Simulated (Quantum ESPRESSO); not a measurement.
A run of Quantum ESPRESSO 7.5 is set up as follows.

pw.in

```
&CONTROL
  calculation = 'vc-relax'
  prefix = 'pwscf'
  outdir = './tmp'
  pseudo_dir = './pseudo'
  tprnfor = .true.
  tstress = .true.
  disk_io = 'low'
  nstep = 40
  forc_conv_thr = 0.0004
  etot_conv_thr = 1d-05
/
&SYSTEM
  ibrav = 0
  nat = 2
  ntyp = 2
  ecutwfc = 45
  ecutrho = 360
  nbnd = 26
  occupations = 'smearing'
  smearing = 'fd'
  degauss = 0.00367493
  nspin = 2
  starting_magnetization(1) = 0
  starting_magnetization(2) = 0.2667
/
&ELECTRONS
  conv_thr = 4d-10
  electron_maxstep = 120
  mixing_beta = 0.3
/
&IONS
  ion_dynamics = 'bfgs'
/
&CELL
  cell_dynamics = 'bfgs'
  press = 0
  press_conv_thr = 0.3
/
ATOMIC_SPECIES
Pt   195.0840 pt_pbesol_v1.4.uspp.F.UPF
Mn    54.9380 mn_pbesol_v1.5.uspp.F.UPF
CELL_PARAMETERS angstrom
   2.8300000000    0.0000000000    0.0000000000
   0.0000000000    2.8300000000    0.0000000000
   0.0000000000    0.0000000000    3.6600000000
ATOMIC_POSITIONS angstrom
Pt     1.4150000000    1.4150000000    1.8300000000
Mn     0.0000000000    0.0000000000    0.0000000000
K_POINTS automatic
5 5 4 0 0 0
HUBBARD {ortho-atomic}
U Pt-5d 2.0
U Mn-3d 2.0
```

Potentials or basis: GBRV 1.5 PBEsol.

The run is started by

```bash
$ OMP_NUM_THREADS=1 mpirun -n 2 pw.x -nk 2 -in pw.in > pw.out
```

**Question.** Estimate the absolute moment.

**Answer.** 4.65 μB per cell.

**Question.** What does it give for the relaxed volume?

**Answer.** 14.96 Å³/atom.

**Question.** Predict the space group after relaxing (to 0.05 Å).

**Answer.** P4/mmm (No. 123).

**Question.** What does it give for the net moment?

**Answer.** 4.57 μB per cell.

Stress tensor (GPa, compression positive):
```
 0.07  0.00  0.00
 0.00  0.07  0.00
 0.00  0.00 -0.16
```

Caveat: the k mesh is coarse (spacing up to 0.44 Å⁻¹), so the values aren't converged; the U is typed as a test and isn't derived for this compound. The run has no spin-orbit coupling, so splittings on Pt are missing.

The PBEsol+U cell relaxation behind this (2 atoms in its input) took 91 s of wall time on 2 MPI ranks of Arm Neoverse V1. The host was shared with other jobs, which can slow a run.
